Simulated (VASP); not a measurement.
**CaF2 under changes of volume**

One of the cells (14.450 Å³/atom); the others are scaled copies at fixed shape and fractional positions:

```xyz
3
Lattice="3.7744 0.0000 0.0000 0.0000 3.7744 0.0000 0.0000 0.0000 3.0429" Properties=species:S:1:pos:R:3 pbc="T T T"
Ca    0.0000    0.0000    1.5215
F     1.8872    0.0000    0.0000
F     0.0000    1.8872    0.0000
```

The cell comes from a database or a generator and needn't be the stable form of this composition.

| Quantity | Value |
| --- | --- |
| Program | VASP 6.6.1 |
| Functional | PBE |
| Potentials or basis | VASP PAW PBE potentials, release 64 (Ca_sv, F) |
| Cutoff | 520 eV |
| k mesh | 7 × 7 × 9 |
| Occupations | fermi-dirac, width 0.05 eV |
| Spin | no spin polarisation |

| volume (Å³/atom) | energy over the lowest point (meV/atom) | pressure (GPa) | gap on the mesh (eV) |
| --- | --- | --- | --- |
| 13.317 | 14.65 | 5.4 | 5.21 |
| 13.600 | 6.25 | 3.4 | 5.21 |
| 13.883 | 1.24 | 1.6 | 5.21 |
| 14.450 | 0.00 | -1.5 | 5.20 |
| 14.733 | ? | ? | ? |
| 15.017 | 8.47 | -3.9 | 5.18 |

Question: What does the run at 14.733 Å³/atom give?

Answer: Energy over the lowest point 3.14 meV/atom; pressure -2.7 GPa; gap on the mesh 5.19 eV.

Worked out: A Birch-Murnaghan fit of order 3 (a polynomial in V^(-2/3)) to the other rows has its minimum at 14.23 Å³/atom with B0 = V·E''(V) = 75 GPa and B' = 4.7 at fixed shape and positions, which overstates the stiffness. It gives 3.15 meV/atom at 14.733 Å³/atom, against the run's 3.14, and -dE/dV = -2.4 GPa, against -2.7. A straight line through the other rows of the gap, of slope -0.248 eV per unit of ln V, gives 5.19 eV, against the run's 5.19.

Energies are extrapolated to zero smearing.

Caveats: an odd mesh through Γ misses points on the zone boundary, where band edges often lie.

Time and hardware: 6 timed runs behind this (PBE equation of state; inputs of 3 atoms) took 21 to 37 s of wall time each (median 24 s), on one MPI rank of Intel Xeon Platinum 8488C (Sapphire Rapids). Launch command: `mpirun -np 1 vasp_std > vasp.out`. The hosts were shared, so the times are rough.
